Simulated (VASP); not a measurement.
# AgO (C2/c) in VASP: notebook, part 2 of 2

VASP 6.6.1. Earlier steps stand in the parts before.

**3. Relaxation of cell and atoms, LDA**

File INCAR:

```
PREC = Accurate
ENCUT = 600
EDIFF = 1E-7
ISMEAR = 0
SIGMA = 0.1
LREAL = F
LASPH = T
NELM = 100
ALGO = Normal
ISIF = 3
LWAVE = F
LCHARG = F
IBRION = 2
NSW = 90
EDIFFG = -0.005
```

File KPOINTS:

```
regular mesh
0
Gamma
  14 14 8
```

File POSCAR:

```
AgO
1.0
    2.3755907500     -2.1783877000      0.0000000000
    2.3755907500      2.1783877000      0.0000000000
   -0.0628070800      0.0000000000      5.5756648500
Ag O
2 2
Direct
    0.0000000000      0.5000000000      0.5000000000
    0.5000000000      0.0000000000      0.0000000000
    0.0035848100      0.9964151900      0.2500000000
    0.9964151900      0.0035848100      0.7500000000
```

Potentials or basis: VASP PAW LDA potentials, release 64 (Ag, O).

On the command line:

```sh
$ cat potpaw_LDA.64/Ag/POTCAR potpaw_LDA.64/O/POTCAR > POTCAR
$ mpirun -np 1 vasp_std > vasp.out
```

OUTCAR:

```text
PREC = Accurate
   ENCUT = 600
   EDIFF = 1E-7
   ISMEAR = 0
   LREAL = F
   LASPH = T
   NELM = 100
   ISIF = 3
   IBRION = 2
   NSW = 90
   EDIFFG = -0.005

 ion  position               nearest neighbor table
   1  0.000  0.500  0.500-   4 2.13   3 2.13   4 2.13   3 2.13   2 3.54   2 3.54   2 3.54   2 3.54

   2  0.500  0.000  0.000-   3 2.13   4 2.13   4 2.13   3 2.13   1 3.54   1 3.54   1 3.54   1 3.54

   3  0.004  0.996  0.250-   1 2.13   2 2.13   2 2.13   1 2.13
   4  0.996  0.004  0.750-   2 2.13   1 2.13   2 2.13   1 2.13

  LATTYP: Found a base centered monoclinic cell.
 ALAT       =     4.7511815000
 B/A-ratio  =     0.9169877850
 C/A-ratio  =     1.1736067300
 COS(beta)  =    -0.0112637860

  Lattice vectors:

 A1 = (   2.3755907500,  -2.1783877000,   0.0000000000)
 A2 = (   2.3755907500,   2.1783877000,   0.0000000000)
 A3 = (  -0.0628070800,   0.0000000000,   5.5756648500)

Analysis of symmetry for initial positions (statically):
=====================================================================
 Subroutine PRICEL returns:
 Original cell was already a primitive cell.

 Routine SETGRP: Setting up the symmetry group for a
 base centered monoclinic supercell.

 Subroutine GETGRP returns: Found  4 space group operations
 (whereof  2 operations were pure point group operations)
 out of a pool of  4 trial point group operations.

The static configuration has the point symmetry S_2 .
 The point group associated with its full space group is C_2h.

Analysis of symmetry for dynamics (positions and initial velocities):
=====================================================================
 Subroutine PRICEL returns:
 Original cell was already a primitive cell.

 Routine SETGRP: Setting up the symmetry group for a
 base centered monoclinic supercell.

 Subroutine GETGRP returns: Found  4 space group operations
 (whereof  2 operations were pure point group operations)
[... 150 lines left out ...]

 Free energy of the ion-electron system (eV)
  ---------------------------------------------------
  ext. energy  EPLUGINS =         0.00000000
  ---------------------------------------------------
  free energy    TOTEN  =       -19.38913223 eV

  energy without entropy =      -19.37845186  energy(sigma->0) =      -19.38379205

------------------------ aborting loop because EDIFF is reached ----------------------------------------

  FORCE on cell =-STRESS in cart. coord.  units (eV):
  Direction    XX          YY          ZZ          XY          YZ          ZX
  --------------------------------------------------------------------------------------
  -------------------------------------------------------------------------------------
  Total       -2.4100313     -1.9775940     -3.2409763      0.0000000      0.0000000      0.0369663
  in kB      -66.9113531    -54.9052990    -89.9814497      0.0000000      0.0000000      1.0263201
  external PRESSURE =     -70.5993673 kB  Pullay stress =       0.0000000 kB
[... 95 lines left out ...]
  FREE ENERGIE OF THE ION-ELECTRON SYSTEM (eV)
  ---------------------------------------------------
  free  energy   TOTEN  =       -19.4613815104 eV

  energy  without entropy=      -19.4509028325  energy(sigma->0) =      -19.45614217

[... ionic steps 4 to 20 ...]

--------------------------------------- Ionic step       21  -------------------------------------------

 number of electron      33.9999987 magnetization

------------------------ aborting loop because EDIFF is reached ----------------------------------------
[... 71 lines left out ...]
--------------------------------------- Ionic step       23  -------------------------------------------

 number of electron      33.9999987 magnetization

 Free energy of the ion-electron system (eV)
  ---------------------------------------------------
  ext. energy  EPLUGINS =         0.00000000
  ---------------------------------------------------
  free energy    TOTEN  =       -19.46448081 eV

  energy without entropy =      -19.45447938  energy(sigma->0) =      -19.45948009

 E-fermi :   5.4190     XC(G=0): -11.6585

 val. band max:        5.4159435203   @ k =   0.5000   0.3571   0.3750
 cond. band min:       5.4198775276   @ k =   0.4286   0.2857   0.3750
 fundamental gap:      0.0039340073
 Fermi energy:         5.4189601326

 k-point     1 :       0.0000    0.0000    0.0000
  band No.  band energies     occupation
      1     -13.6589      2.00000
      2     -12.5295      2.00000
      3      -2.8655      2.00000
      4      -1.3505      2.00000
      5      -1.3491      2.00000
      6       0.2849      2.00000
[... 565 lines left out ...]
     20      10.9862      0.00000
     21      12.9120      0.00000

 [... further k-points ...]

------------------------ aborting loop because EDIFF is reached ----------------------------------------

  FORCE on cell =-STRESS in cart. coord.  units (eV):
  Direction    XX          YY          ZZ          XY          YZ          ZX
  --------------------------------------------------------------------------------------
  -------------------------------------------------------------------------------------
  Total       -0.0001490     -0.0051246      0.0024597      0.0000000      0.0000000      0.0050885
  in kB       -0.0043429     -0.1493671      0.0716937      0.0000000      0.0000000      0.1483147
  external PRESSURE =      -0.0273387 kB  Pullay stress =       0.0000000 kB
[... 19 lines left out ...]
  FREE ENERGIE OF THE ION-ELECTRON SYSTEM (eV)
  ---------------------------------------------------
  free  energy   TOTEN  =       -19.4644808137 eV

  energy  without entropy=      -19.4544793758  energy(sigma->0) =      -19.45948009

 reached required accuracy - stopping structural energy minimisation
```

It took 72 min on 1 thread of Intel Xeon 6975P-C (Granite Rapids), shared host; peak memory 0.65 GiB.

Results:

```
Free energy                            : -19.4645 eV
Relaxed volume                         : 13.74 Å³/atom
Relaxed cell                           : a = 3.181 Å, b = 3.181 Å, c = 5.431 Å, α = 90.17°, β = 90.17°, γ = 90.03°
Space group after relaxing (to 0.05 Å) : P4_2/mmc (No. 131)
Energy gained by relaxing              : 18.8 meV/atom
Ionic steps                            : 23
Pressure after relaxing                : 0.0 GPa
Band gap on the k mesh                 : none (metal or under the smearing width)
```

Step by step:
```
step  energy change (eV)  largest force (eV/Å)  pressure (GPa)  volume (Å³)
   1              0.0000                0.0142           -7.06        57.71
   2             -0.0257                0.0054            6.94        52.56
   3             -0.0722                0.0031           -0.01        54.74
   4             -0.0722                0.0029            0.17        54.69
   5             -0.0724                0.0038           -0.09        54.79
   6             -0.0724                0.0043           -0.23        54.85
   7             -0.0725                0.0045           -0.22        54.85
   8             -0.0728                0.0051           -0.18        54.87
   9             -0.0732                0.0063           -0.10        54.90
  10             -0.0735                0.0088            0.05        54.95
  11             -0.0737                0.0052           -0.06        55.02
  12             -0.0740                0.0028           -0.32        55.15
  13             -0.0744                0.0037           -0.13        55.08
  14             -0.0747                0.0050            0.12        54.98
  15             -0.0746                0.0076            0.63        54.79
  16             -0.0747                0.0062            0.35        54.90
  17             -0.0749                0.0051            0.32        54.91
  18             -0.0753                0.0019            0.16        54.93
  19             -0.0753                0.0006            0.09        54.94
  20             -0.0753                0.0003            0.08        54.94
  21             -0.0753                0.0000            0.07        54.95
  22             -0.0753                0.0002            0.07        54.94
  23             -0.0753                0.0002            0.00        54.97
```

Final structure:
```
CELL_PARAMETERS angstrom
2.24890 -2.25026 0.00777
2.24890 2.25026 0.00777
-0.04156 0.00000 5.43091
ATOMIC_POSITIONS crystal
Ag 0.00000 0.50000 0.50000
Ag 0.50000 0.00000 0.00000
O 0.00121 0.99879 0.25000
O 0.99879 0.00121 0.75000
```

**4. Relaxation of cell and atoms, PBE**

Changes to INCAR since step 3:

```diff
@@ -12,2 +12,3 @@
 LCHARG = F
+GGA = PE
 IBRION = 2
```

KPOINTS is that of step 3.

POSCAR is that of step 3.

Potentials or basis: VASP PAW PBE potentials, release 64 (Ag, O).

On the command line:

```sh
$ cat potpaw_PBE.64/Ag/POTCAR potpaw_PBE.64/O/POTCAR > POTCAR
$ mpirun -np 1 vasp_std > vasp.out
```

OUTCAR:

```text
PREC = Accurate
   ENCUT = 600
   EDIFF = 1E-7
   ISMEAR = 0
   LREAL = F
   LASPH = T
   NELM = 100
   ISIF = 3
   GGA = PE
   IBRION = 2
   NSW = 90
   EDIFFG = -0.005

 ion  position               nearest neighbor table
   1  0.000  0.500  0.500-   4 2.13   3 2.13   4 2.13   3 2.13   2 3.54   2 3.54   2 3.54   2 3.54

   2  0.500  0.000  0.000-   3 2.13   4 2.13   4 2.13   3 2.13   1 3.54   1 3.54   1 3.54   1 3.54

   3  0.004  0.996  0.250-   1 2.13   2 2.13   2 2.13   1 2.13
   4  0.996  0.004  0.750-   2 2.13   1 2.13   2 2.13   1 2.13

  LATTYP: Found a base centered monoclinic cell.
 ALAT       =     4.7511815000
 B/A-ratio  =     0.9169877850
 C/A-ratio  =     1.1736067300
 COS(beta)  =    -0.0112637860

  Lattice vectors:

 A1 = (   2.3755907500,  -2.1783877000,   0.0000000000)
 A2 = (   2.3755907500,   2.1783877000,   0.0000000000)
 A3 = (  -0.0628070800,   0.0000000000,   5.5756648500)

Analysis of symmetry for initial positions (statically):
=====================================================================
 Subroutine PRICEL returns:
 Original cell was already a primitive cell.

 Routine SETGRP: Setting up the symmetry group for a
 base centered monoclinic supercell.

 Subroutine GETGRP returns: Found  4 space group operations
[... 285 lines left out ...]

[... ionic steps 4 to 13 ...]

--------------------------------------- Ionic step       14  -------------------------------------------

 number of electron      34.0000017 magnetization

------------------------ aborting loop because EDIFF is reached ----------------------------------------
[... 71 lines left out ...]
--------------------------------------- Ionic step       16  -------------------------------------------

 number of electron      34.0000017 magnetization

 Free energy of the ion-electron system (eV)
  ---------------------------------------------------
  ext. energy  EPLUGINS =         0.00000000
  ---------------------------------------------------
  free energy    TOTEN  =       -15.86311849 eV

  energy without entropy =      -15.85366403  energy(sigma->0) =      -15.85839126

 E-fermi :   4.4623     XC(G=0): -10.6054

 val. band max:        4.4500455347   @ k =  -0.1429   0.1429   0.2500
 cond. band min:       4.4764404896   @ k =   0.5000   0.2857   0.3750
 fundamental gap:      0.0263949549
 Fermi energy:         4.4622798620

 k-point     1 :       0.0000    0.0000    0.0000
  band No.  band energies     occupation
      1     -14.1034      2.00000
      2     -13.2120      2.00000
      3      -2.7750      2.00000
      4      -1.5288      2.00000
      5      -1.5183      2.00000
      6      -0.0335      2.00000
[... 565 lines left out ...]
     20      10.1498      0.00000
     21      12.0494      0.00000

 [... further k-points ...]

------------------------ aborting loop because EDIFF is reached ----------------------------------------

  FORCE on cell =-STRESS in cart. coord.  units (eV):
  Direction    XX          YY          ZZ          XY          YZ          ZX
  --------------------------------------------------------------------------------------
  -------------------------------------------------------------------------------------
  Total       -0.0135076     -0.0144516      0.0080214      0.0000000      0.0000000     -0.0020664
  in kB       -0.3591431     -0.3842423      0.2132749      0.0000000      0.0000000     -0.0549412
  external PRESSURE =      -0.1767035 kB  Pullay stress =       0.0000000 kB
[... 19 lines left out ...]
  FREE ENERGIE OF THE ION-ELECTRON SYSTEM (eV)
  ---------------------------------------------------
  free  energy   TOTEN  =       -15.8631184910 eV

  energy  without entropy=      -15.8536640260  energy(sigma->0) =      -15.85839126

 reached required accuracy - stopping structural energy minimisation
```

It took 57 min on 1 thread of Intel Xeon 6975P-C (Granite Rapids), shared host; peak memory 0.74 GiB.

What came out:

```
Free energy                            : -15.8631 eV
Relaxed volume                         : 15.06 Å³/atom
Relaxed cell                           : a = 3.296 Å, b = 3.296 Å, c = 5.546 Å, α = 90.08°, β = 90.08°, γ = 90.25°
Space group after relaxing (to 0.05 Å) : P4_2/mmc (No. 131)
Energy gained by relaxing              : 8.9 meV/atom
Ionic steps                            : 16
Pressure after relaxing                : 0.0 GPa
Largest force after relaxing           : 0.004 eV/Å
Band gap on the k mesh                 : none (metal or under the smearing width)
```

Forces in eV/Å, atoms in the order of the input:
```
Ag   0.000  0.000  0.000
Ag   0.000  0.000  0.000
O    0.000  0.004  0.000
O    0.000 -0.004  0.000
```

Step by step:
| step | energy change (eV) | largest force (eV/Å) | pressure (GPa) | volume (Å³) |
| --- | --- | --- | --- | --- |
| 1 | 0.0000 | 0.0009 | 4.09 | 57.71 |
| 2 | -0.0187 | 0.0112 | -1.88 | 60.84 |
| 3 | -0.0252 | 0.0074 | -0.02 | 59.75 |
| 4 | -0.0274 | 0.0082 | -0.02 | 59.83 |
| 5 | -0.0307 | 0.0104 | -0.01 | 60.04 |
| 6 | -0.0310 | 0.0113 | -0.01 | 60.13 |
| 7 | -0.0316 | 0.0078 | 0.00 | 60.13 |
| 8 | -0.0330 | 0.0030 | 0.05 | 60.16 |
| 9 | -0.0347 | 0.0251 | 0.13 | 60.18 |
| 10 | -0.0336 | 0.0725 | 0.18 | 60.16 |
| 11 | -0.0350 | 0.0408 | 0.16 | 60.19 |
| 12 | -0.0354 | 0.0202 | -0.13 | 60.33 |
| 13 | -0.0355 | 0.0124 | -0.23 | 60.38 |
| 14 | -0.0356 | 0.0058 | 0.01 | 60.25 |
| 15 | -0.0356 | 0.0039 | -0.03 | 60.26 |
| 16 | -0.0356 | 0.0043 | -0.02 | 60.26 |

Final structure:
```
Ag O
1.0
     2.32560   -2.33586    0.01083
     2.32560    2.33586    0.01083
    -0.03616    0.00000    5.54621
Ag O
2 2
Direct
  0.00000 0.50000 0.50000
  0.50000 0.00000 0.00000
  0.00069 0.99931 0.25000
  0.99931 0.00069 0.75000
```

**5. Overview**

```tsv
level	potentials or basis	gap on the mesh (eV)	pressure (GPa)	relaxed volume (Å³/atom)
PBEsol	VASP PAW PBE potentials, release 64 (Ag, O)	none	0.0	14.25
LDA	VASP PAW LDA potentials, release 64 (Ag, O)	none	0.0	13.74
PBE	VASP PAW PBE potentials, release 64 (Ag, O)	none	0.0	15.06
```

Alike in all rows: task relaxation of cell and atoms; no spin polarisation; cell relaxed; k mesh 14 × 14 × 8; cutoff (eV) 600; smearing gaussian 0.1 eV.

Caveats: the PAW data sets were made with another functional, which shifts forces and pressure a little (some runs).

Absolute energies hang on the potentials; compare differences alone.
